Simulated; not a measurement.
# What is wrong with this input? (TiAl₂)

Someone meant to compute TiAl₂ with PBEsol, plane waves and PAW and wrote this input.

```yaml
crystal:
  lattice:
    - [1.97955, -6.0472, 0.0]
    - [1.97955, 6.0472, 0.0]
    - [0.0, 0.0, 4.0315]
  atoms:
    - { symbol: Ti, position: [0.6402220074, 0.3504307192, -0.0046125861] }
    - { symbol: Ti, position: [0.4000301168, 0.7078087143, -0.055613894] }
    - { symbol: Al, position: [-0.0013734884, 0.0171322485, -0.0036138203] }
    - { symbol: Al, position: [0.7532650919, 0.121112459, 0.5109833159] }
    - { symbol: Al, position: [0.2100219324, 0.8488041382, 0.4984910581] }
    - { symbol: Al, position: [0.445320523, 0.4707708193, 0.4756947096] }
basis:
  ecutwfc: 420
kpoints:
  mp_grid: { grid: [6, 6, 6] }
hamiltonian:
  xc: pbesol
scf:
  occupations: { method: gaussian, width: 0.1 }
output:
  forces: true
  stress: true
  eigenvalues: true
relax:
  adjacent_minimum: "off"
  f_tol: 0.005
  max_steps: 1
  cell: { stress_tol: 0.05 }
```

Command:

```bash
dft run input.yaml --threads 1 --pin off --max-ram 2560MiB --backend cpu --events-out ev --progress --plain --runs-dir out
```

The program printed (HF is the Harris–Foulkes energy, dr2 the density residual in eV):

```text
Pseudopotential: Ti, paw, valence charge 12, recommended cutoff 420 eV (normal)
Pseudopotential: Al, paw, valence charge 3, recommended cutoff 420 eV (normal)
Crystal: 6 atoms, lattice volume = 96.520 Å³
Basis set: ecut = 420 eV, 1899 PW (Γ), exchange–correlation on 90×90×54 points (8 copies of the dense FFT grid, shifted against one another)
Bands: 24, of which v1, the nominal top of the filled ones, is band 18 counted from 1 (17 counted from 0)
Symmetry: 1 space group operations
Space group: P1 (ITA 1), of the structure as read, at distance tolerance 4.6e-5 Å
k-points: 112 of 216 (time reversal used)
PAW frozen core: Ti, regenerated for the run's functional, and the local potential with it (the file was generated under x = pbe(κ = 0.804, μ = 0.2195), c = pbe(β = 0.0667))
PAW frozen core: Al, regenerated for the run's functional, and the local potential with it (the file was generated under x = pbe(κ = 0.804, μ = 0.2195), c = pbe(β = 0.0667))
Initial density: superposition of atomic densities, corrected by the library's trained network
SCF iter   1: HF=-7047.050352 eV  Δρ=4.61e-3  dr2=1.45e-2
SCF iter   2: HF=-7047.047231 eV  Δρ=2.10e-3  dr2=3.58e-3
SCF iter   3: HF=-7047.046541 eV  Δρ=5.32e-4  dr2=3.61e-4
SCF iter   4: HF=-7047.046467 eV  Δρ=6.26e-5  dr2=4.92e-6
SCF iter   5: HF=-7047.046462 eV  Δρ=1.84e-5  dr2=2.69e-7
SCF iter   6: HF=-7047.046464 eV  Δρ=3.71e-6  dr2=1.40e-8
SCF iter   7: HF=-7047.046464 eV  Δρ=8.93e-7  dr2=6.84e-10
SCF iter   8: F=-7047.046464 eV  HF=-7047.046464 eV  Δρ=2.31e-7  dr2=5.50e-11
SCF 1 converged in 8 iterations: F = -7047.046464 eV  dr2 = 5.50e-11
relax step   1: F+E_penalty+E_count = -7047.04646379 eV  Δ(F+E_penalty+E_count) = +0.000e0 eV  max|allowed force component| = 3.999e0 eV/Å  Δτ_max = 0.0000 Å  P = +3.071 GPa  Ω = 96.520 Å³  (8 SCF iters, accepted)
Step failed. What follows is not a result of the run: it is the report of the last solve that finished, which converged after 8 SCF iterations.
Free energy (F): -7047.046464 eV
E sigma→0 (E₀):  -7047.038046 eV
Entropy (-TS):   -0.016837 eV (-2.806 meV/atom)
Fermi energy:    9.915268 eV
--- Forces (eV/Å), atoms counted from 1 ---
  atom   1  Ti     0.52948780    -0.34919644    -0.44094187
  atom   2  Ti    -3.29489513     0.76685763     3.11144457
  atom   3  Al     0.02411212    -0.59668164    -0.41170560
  atom   4  Al     3.99876450    -1.12146573    -1.86490110
  atom   5  Al    -2.11847502     2.05566504    -0.46741713
  atom   6  Al     0.86100554    -0.75517907     0.07352355
--- Stress (GPa, compression-positive) ---
        4.229178      -4.914254      -2.895157
       -4.914254       3.030207      -0.489880
       -2.895157      -0.489880       1.952631
  P = ⅓ Tr σ = 3.0707 GPa (30.707 kbar)
```

Problem. What is the cause?
A. An unconverged density accepted at the iteration limit
B. A functional's name that the program doesn't know
C. An atom left out of the cell, with fixed occupations
D. A relaxation cut at too few steps
E. A key that the program doesn't know

Solution. D. Forces or stress still stood over their tolerances at the last step allowed. The cure is more steps.

The change to the input:

```diff
 relax:
-  max_steps: 1
+  max_steps: 100
```

With the mended input the run converges and gives a pressure of -0.01 GPa, a largest force of 0.005 eV/Å, no gap.

The mended run took 78 s on 1 thread of Intel(R) Xeon(R) 6975P-C (Granite Rapids), on a shared host, peak memory 0.58 GiB.